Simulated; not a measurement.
MgAl2S4:

```
S Al Mg
1.0
     1.85762    1.07250   12.96114
    -1.85762    1.07250   12.96114
     0.00000   -2.14499   12.96114
S Al Mg
4 2 1
Direct
  0.70219 0.70219 0.70219
  0.29781 0.29781 0.29781
  0.88378 0.88378 0.88378
  0.11622 0.11622 0.11622
  0.75800 0.75800 0.75800
  0.24200 0.24200 0.24200
  0.00000 0.00000 0.00000
```

The cell comes from a database or a generator and needn't be the stable form of this composition.

* Program: an electronic-structure code
* Task: relaxation of cell and atoms
* Functional: PBE
* Dispersion: D4
* Potentials or basis: built-in PAW
* Cutoff: 420 eV (not typed: the program's choice for these potentials)
* k mesh: 8 × 8 × 8
* Occupations: fermi-dirac, width 0.05 eV
* Spin: no spin polarisation

At the start: volume 22.13 Å³/atom.

Q: How do energy, volume and symmetry change on relaxing?

A: It ends after 8 steps and the volume is 20.26 Å³/atom (-8.5 %); space group R-3m (No. 166, to 0.05 Å).

Step by step:
```
step  energy change (eV)  largest force (eV/Å)  volume (Å³)
   1              0.0000                0.0346       154.93
   2             -0.0621                0.1219       145.76
   3             -0.0654                0.1779       137.76
   4             -0.0830                0.0343       140.68
   5             -0.0841                0.0862       141.72
   6             -0.0845                0.0164       141.73
   7             -0.0845                0.0005       141.79
   8             -0.0837                0.0004       141.79
```

Final structure:
```
CELL_PARAMETERS angstrom
1.83717 1.06069 12.12725
-1.83717 1.06069 12.12725
0.00000 -2.12138 12.12725
ATOMIC_POSITIONS crystal
S 0.70434 0.70434 0.70434
S 0.29566 0.29566 0.29566
S 0.87634 0.87634 0.87634
S 0.12366 0.12366 0.12366
Al 0.76368 0.76368 0.76368
Al 0.23632 0.23632 0.23632
Mg 0.00000 0.00000 0.00000
```

Caveat: the plane-wave basis is chosen anew once the cell has moved, so the energies of steps on either side of that aren't comparable.

The PBE+D4 cell relaxation behind this (7 atoms in its input) took 23 s of wall time on 4 threads of Intel Xeon Platinum 8488C (Sapphire Rapids), with a peak memory of 0.67 GiB. The command was `dft run input.yaml --threads 4 --pin off --max-ram 11264MiB --backend cpu --events-out ev --progress --plain --runs-dir out`. The host was shared with other jobs. The program was a development build.
